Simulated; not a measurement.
HgS: frozen-core PAW against all-electron methods

```xyz
2
Lattice="0.0586 2.9583 2.9583 2.9583 0.0586 2.9583 2.9583 2.9583 0.0586" Properties=species:S:1:pos:R:3 pbc="T T T"
Hg    0.0000    0.0000    0.0000
S     4.4814    4.4814    4.4814
```

Atoms are numbered in the order listed.

The cell is COD entry 1011368, as deposited and not checked against the literature; nothing was relaxed. The listed cell was then made from it by scaling, straining or moving an atom.

No spin–orbit coupling, which matters for the heavy atoms here.

All numbers are computed: DFT, PBEsol, PAW with the program's default frozen-core files, scalar-relativistic; DFT, PBEsol, all-electron PAW with datasets made for the crystal, scalar-relativistic; DFT, PBEsol, all-electron LAPW, scalar-relativistic.

For PAW: a Γ-centred 8×8×8 k mesh, Fermi–Dirac smearing of 0.02 eV, cutoff 420 eV, no spin polarisation; the PAW files were made with PBE, and the program remakes their frozen cores for this functional. The crystal-made all-electron datasets (AE datasets) take a cutoff of 260 eV at this cell. LAPW targets a basis error of 1 meV/atom. The runs share mesh, smearing and spin set-up. Plane-wave (PAW) pressures include the program's estimate of the Pulay term.

Stress and pressure are positive in compression.

The change that made this cell: equal xy, yz and zx engineering shear strains of +2 %.

Spin–orbit coupling is left out, which moves gradients at and beside heavy atoms by some per cent and at worst by a factor of two.

In a metal, gradients converge slowly with the k mesh: the values move by tens of per cent from one mesh to another, at times in sign, so only the comparison on one mesh counts.

| quantity | PAW | AE datasets | LAPW |
| --- | --- | --- | --- |
| pressure (GPa) | 0.69 | 0.71 | 0.71 |
| stress yz (GPa) | -0.97 | -0.97 | -0.97 |
| stress xz (GPa) | -0.97 | -0.97 | -0.97 |
| stress xy (GPa) | -0.97 | -0.97 | -0.97 |
| force on Hg1, z (eV/Å) | -0.091 | -0.091 | -0.091 |
| force on S2, z (eV/Å) | 0.091 | 0.091 | 0.091 |
| field gradient Vzz at Hg1 (10²¹ V/m²) | 4.91 | 4.86 | – |

Timing: 3 timed runs behind this (inputs of 2 atoms) took 4.3 to 26 s of wall time each, on one thread of Intel Xeon Platinum 8488C (Sapphire Rapids). Launch command: `dft run input.yaml --threads 1 --pin off --max-ram 3072MiB --backend cpu --events-out ev --progress --plain --runs-dir out`. The hosts were shared, and the program was a development build.
